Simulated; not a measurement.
Crystal: BaO.

```
CELL_PARAMETERS angstrom
0.00000 2.75000 2.75000
2.75000 0.00000 2.75000
2.75000 2.75000 0.00000
ATOMIC_POSITIONS crystal
Ba 0.00000 0.00000 0.00000
O 0.50000 0.50000 0.50000
```

| Property | Result |
| --- | --- |
| Program | unnamed code |
| Task | relaxation of cell and atoms |
| Functional | revPBE |
| Dispersion | D4 |
| Potentials or basis | built-in PAW |
| Cutoff | 420 eV (not typed: the program's choice for these potentials) |
| k mesh | 8 × 8 × 8 |
| Occupations | fermi-dirac, width 0.05 eV |
| Spin | no spin polarisation |

At the start: volume 20.80 Å³/atom.

Q: Where does the relaxation end?

A: It ends after 6 steps and the volume is 21.51 Å³/atom (+3.4 %); space group Fm-3m (No. 225, to 0.05 Å).

Step by step:
```csv
step,energy change (eV),largest force (eV/Å),volume (Å³)
1,0.0000,0.0000,41.59
2,-0.0077,0.0000,43.08
3,-0.0080,0.0000,42.96
4,-0.0107,0.0000,42.96
5,-0.0106,0.0000,43.02
6,-0.0107,0.0000,43.02
```

Final structure:
```
CELL_PARAMETERS angstrom
0.00000 2.78101 2.78101
2.78101 0.00000 2.78101
2.78101 2.78101 0.00000
ATOMIC_POSITIONS crystal
Ba 0.00000 0.00000 0.00000
O 0.50000 0.50000 0.50000
```

Caveat: the plane-wave basis is chosen anew once the cell has moved, so the energies of steps on either side of that aren't comparable; the PAW data sets come from PBE, with cores solved anew for the run's functional, which leaves a small shift of forces and pressure.

Timing: the revPBE+D4 cell relaxation behind this (2 atoms in its input) took 5.4 s on 2 threads of Intel Xeon Platinum 8259CL (Skylake/Cascade Lake), with a peak memory of 0.38 GiB. Command: `dft run input.yaml --threads 2 --pin off --max-ram 5632MiB --backend cpu --events-out ev --progress --plain --runs-dir out`. The host was shared, and the program was a development build.
